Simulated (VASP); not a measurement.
The system is InPt.

```
Pt In
1.0
     1.58244    0.91362    4.32863
    -1.58244    0.91362    4.32863
     0.00000   -1.82725    4.32863
Pt In
1 1
Direct
  0.00000 0.00000 0.00000
  0.50000 0.50000 0.50000
```

The cell comes from a database or a generator and needn't be the stable form of this composition.

* Program: VASP 6.6.1
* Task: relaxation of cell and atoms
* Functional: PBEsol
* Potentials or basis: VASP PAW PBE potentials, release 64 (Pt, In_d)
* Cutoff: 600 eV
* k mesh: 8 × 8 × 8
* Occupations: fermi-dirac, width 0.05 eV
* Spin: no spin polarisation

At the start: pressure -6.6 GPa; volume 18.77 Å³/atom.

Problem. How do energy, volume and symmetry change on relaxing?

Solution. Over 10 steps the energy falls by 21.1 meV/atom and the volume is 17.79 Å³/atom (-5.2 %); space group R-3m (No. 166, to 0.05 Å).

Step by step:
```tsv
step	energy change (eV)	largest force (eV/Å)	pressure (GPa)	volume (Å³)
1	0.0000	0.0000	-6.59	37.55
2	0.0438	0.0000	12.19	33.51
3	-0.0379	0.0000	-0.14	35.82
4	-0.0379	0.0000	0.00	35.79
5	-0.0403	0.0000	0.03	35.70
6	-0.0421	0.0000	0.14	35.57
7	-0.0422	0.0000	0.14	35.55
8	-0.0422	0.0000	0.13	35.55
9	-0.0421	0.0000	-0.23	35.64
10	-0.0422	0.0000	0.02	35.58
```

Final structure:
```
Pt In
1.0
     1.54117    0.88980    4.32410
    -1.54117    0.88980    4.32410
     0.00000   -1.77960    4.32410
Pt In
1 1
Direct
  0.00000 0.00000 0.00000
  0.50000 0.50000 0.50000
```

Caveat: the PAW data sets were made with another functional, which shifts forces and pressure a little.

Time and hardware: the PBEsol cell relaxation behind this (2 atoms in its input) took 4.7 min on one MPI rank of Intel Xeon Platinum 8559C (Emerald Rapids). Command: `mpirun -np 1 vasp_std > vasp.out`. The host was shared with other jobs, which can slow a run.
